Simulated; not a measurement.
Input of a run:

File input.yaml:

```yaml
crystal:
  lattice:
    - [4.61507137, 0.0, 0.0]
    - [0.0, 2.9551944, 0.0]
    - [0.0, 0.0, 4.947513]
  atoms:
    - { symbol: Au, position: [0.75, 0.5, 0.67588952] }
    - { symbol: Au, position: [0.25, 0.5, 0.32411048] }
    - { symbol: Ti, position: [0.75, 0.0, 0.17980949] }
    - { symbol: Ti, position: [0.25, 0.0, 0.82019051] }
hamiltonian:
  xc: pbe
  pseudopotentials: { kind: paw }
kpoints:
  mp_grid: { grid: [6, 9, 6] }
scf:
  occupations: { method: gaussian, width: 0.023 }
output:
  forces: true
  stress: true
  eigenvalues: true
```

Potentials or basis: built-in PAW.

The run is started by

```console
$ dft run input.yaml --threads 2 --pin off --max-ram 5632MiB --backend cpu --events-out ev --progress --plain --runs-dir out
```

(1) Predict the band gap on the k mesh.

(2) What does it give for the largest force?

Results:

(1) none (metal or under the smearing width).

(2) 0.285 eV/Å.

The PBE single point behind this (4 atoms in its input) took 2.3 s of wall time on 2 threads of Intel Xeon Platinum 8488C (Sapphire Rapids), with a peak memory of 0.5 GiB. The host was shared, so the time is rough. The program was a development build.
